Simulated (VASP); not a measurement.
## BiTeI: relaxation of the atoms with PBEsol

**What was measured.**

From “Strongly spin-orbit coupled two-dimensional electron gas emerging near the surface of polar semiconductors”, 2012, arxiv:1212.1552, for a bulk crystal of BiTeI: band gap 0.36 eV (optical).

BiTeI:

```
Bi Te I
1.0
     4.33920    0.00000    0.00000
    -2.16960    3.75786    0.00000
     0.00000    0.00000    6.85400
Bi Te I
1 1 1
Direct
  0.00000 0.00000 0.92134
  0.66667 0.33333 0.68688
  0.33333 0.66667 0.21109
```


* Program: VASP 6.6.1
* Task: relaxation of the atoms
* Functional: PBEsol
* Potentials or basis: VASP PAW PBE potentials, release 64 (Bi_d, Te, I)
* Cutoff: 420 eV
* k mesh: 12 × 12 × 6
* Occupations: gaussian, width 0.02 eV
* Spin: no spin polarisation
* Further INCAR settings: ALGO = Fast; EDIFF = 1e-08; IBRION = 2; EDIFFG = -0.001; NSW = 40

```yaml
Energy_gained_by_relaxing: 16.8 meV/atom
Ionic_steps: 12
Pressure_after_relaxing: 0.0 GPa
Band_gap_on_the_k_mesh: 1.14 eV, direct
```

Step by step:
| step | energy change (eV) | largest force (eV/Å) | pressure (GPa) |
| --- | --- | --- | --- |
| 1 | 0.0000 | 0.6826 | 1.92 |
| 2 | -0.0264 | 0.3717 | 1.29 |
| 3 | -0.0386 | 0.3049 | 0.53 |
| 4 | -0.0469 | 0.1585 | 0.30 |
| 5 | -0.0504 | 0.0145 | 0.04 |
| 6 | -0.0504 | 0.0138 | 0.05 |
| 7 | -0.0504 | 0.0053 | 0.03 |
| 8 | -0.0504 | 0.0075 | 0.01 |
| 9 | -0.0504 | 0.0048 | 0.02 |
| 10 | -0.0504 | 0.0020 | 0.02 |
| 11 | -0.0504 | 0.0015 | 0.01 |
| 12 | -0.0504 | 0.0002 | 0.01 |

Final structure:
```
Bi Te I
1.0
     4.33920    0.00000    0.00000
    -2.16960    3.75786    0.00000
     0.00000    0.00000    6.85400
Bi Te I
1 1 1
Cartesian
  0.0000 0.0000 6.3169
  2.1696 1.2526 4.6114
  0.0000 2.5052 1.5412
```

Levels at points of the mesh, in eV from the valence-band top:
```
           k point  band 12  band 13  band 14  band 15  band 16  band 17
(0.00, 0.00, 0.00)    -0.86    -0.86    -0.79     1.59     2.10     2.10
(0.50, 0.00, 0.00)    -2.40    -0.86    -0.49     1.57     2.53     3.97
(0.00, 0.00, 0.50)    -0.63    -0.63     0.00     1.14     1.81     1.81
(0.50, 0.00, 0.50)    -1.83    -1.39    -1.08     2.19     2.50     3.24
```

It took 12 min on 1 thread of Intel(R) Xeon(R) Platinum 8488C (Sapphire Rapids), on a shared host, peak memory 0.34 GiB.

Against the measured gap of BiTeI, 0.36 eV (optical; quoted in “Strongly spin-orbit coupled two-dimensional electron gas emerging near the surface of polar semiconductors”, 2012, arxiv:1212.1552), the calculated 1.14 eV is off by +0.78 eV. 2 values of this kind are on record (0.36 to 0.38 eV); this one was drawn at random. Spin-orbit coupling on Bi, I, Te is left out. The value is that of PBEsol on a finite k mesh, which can miss the band edges, without temperature or zero-point motion. 

Caveat: the PAW data sets were made with another functional, which shifts forces and pressure a little; spin-orbit coupling is left out, which as a rule narrows the gap of such compounds by several tenths of an eV; this functional lacks dispersion, which binds the layers, so the pressure and a relaxed spacing across them are unreliable.
